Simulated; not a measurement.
Runs of the program on TaC. It takes space group Fm-3m (No. 225, cubic). The conventional cell has a = 4.446 Å, b = 4.446 Å, c = 4.446 Å, α = 90.00°, β = 90.00°, γ = 90.00°. Around Ta (site symmetry m-3m) lie 6 C at 2.22 Å. C (site symmetry m-3m) has 6 Ta at 2.22 Å as nearest neighbours.

```tsv
task	potentials or basis	spin	k mesh	cutoff (eV)	smearing	basis error allowed	mesh quality	gap on the mesh (eV)	pressure (GPa)
single point	all-electron LAPW, scalar-relativistic	off	6 × 6 × 6	304	fermi-dirac 0.03 eV	0.002 eV/atom	coarse	none	(a)
density of states	all-electron PAW datasets made for the crystal	off	10 × 10 × 10	460	fermi-dirac 0.05 eV	-	not flagged	none	6.5
electric field gradients	all-electron PAW datasets made for the crystal	off	10 × 10 × 10	460	fermi-dirac 0.05 eV	-	not flagged	none	6.5
band structure	all-electron LAPW, relativistic spinors	SOC, no magnetisation	8 × 8 × 8	331	fermi-dirac 0.05 eV	0.001 eV/atom	coarse	-	6.3
band structure	all-electron LAPW, scalar-relativistic	off	8 × 8 × 8	330	fermi-dirac 0.05 eV	0.001 eV/atom	coarse	-	6.7
```

Alike in all rows: level PBE; cell as given.

Task: Estimate the missing entries.

Result: (a) 6.4.

Caveats: some runs use coarse meshes; the k mesh is thin for a metal, which can move the energy by tens of meV per atom (some runs); the program warned that the printed levels may be off, so bands, gaps and densities of states are rough (some runs); the density of states is complete only up to the lowest level of the last band computed (some runs); spin-orbit coupling is left out, which moves the levels of the heavy elements (some runs).

A k mesh can miss the band edges, and rows without SOC leave out spin-orbit coupling on Ta.

A gap of «none» marks a metal or a gap under the smearing width.

The runs don't all hold the same shells in valence.

Time and hardware: 5 timed runs behind this (inputs of 2 atoms) took 4.3 s to 1.9 min of wall time each (median 8.5 s), on one thread of Arm Neoverse V1. For example: PBE single point, 4.3 s; PBE band structure, 12 s; PBE band structure with spin-orbit coupling, 1.9 min. Launch command: `dft run input.yaml --threads 1 --pin off --max-ram 3072MiB --backend cpu --events-out ev --progress --plain --runs-dir out`. This isn't a like-for-like benchmark. The hosts were shared with other jobs. The program was a development build.
